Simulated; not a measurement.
**Si: pressure against volume**

Si, P6_3/mmc, a = 3.832 Å, c = 6.342 Å. This isn't the element's structure at ambient conditions. The program: r2SCAN, PAW, 500 eV, Γ-centred 12×12×6 mesh on 4 atoms, Gaussian smearing 0.02 eV; no spin polarisation. Shape and atoms are relaxed at each volume; pressure is positive in compression.

```tsv
V (Å³/atom)	P (GPa)
17.742	16.11
18.347	11.11
18.951	6.82
19.556	3.15
20.161	0.01
20.766	?
21.371	-4.97
22.177	-7.51
```

Q: Take V0 = 20.161 Å³/atom, count pressures from its P0 = 0.01 GPa, fit the third-order Birch–Murnaghan form to the other rows, and predict the missing pressure.

A: With the Eulerian strain f = ½[(V0/V)^(2/3) − 1] and y = (P − P0)/[3f(1 + 2f)^(5/2)], the form is the line y = B0 + 1.5 B0 (B0′ − 4) f. Rows (f, y): 0.04447, 97.5; 0.03244, 97.5; 0.02106, 97.2; 0.01026, 97.0; -0.01906, 96.0; -0.03078, 95.5. Means f = 0.009732, y = 96.783; Σ(Δf)² = 0.004321, ΣΔfΔy = 0.1205; the slope is their ratio. y = 96.51 + 27.90 f GPa, so B0 = 96.5 GPa and B0′ = 4 + 2 × (27.90)/(3 × 96.51) = 4.19. At V = 20.766, f = -0.00976, y = 96.24 and P = -2.67 GPa. The run gave -2.68 GPa, so the fit is 0.01 GPa too high, within the rms miss on the fitted rows (0.02 GPa).

Wall-clock times with 4 atoms in the input, where recorded: r2SCAN fixed-volume relaxation (7 runs), 19 to 29 s each on one thread of Intel Xeon Platinum 8259CL (Skylake/Cascade Lake); r2SCAN cell relaxation, 60 s on one thread of AMD EPYC (Zen 3). The times give a sense of scale, and aren't a controlled comparison. The hosts were shared, and the program was a development build.
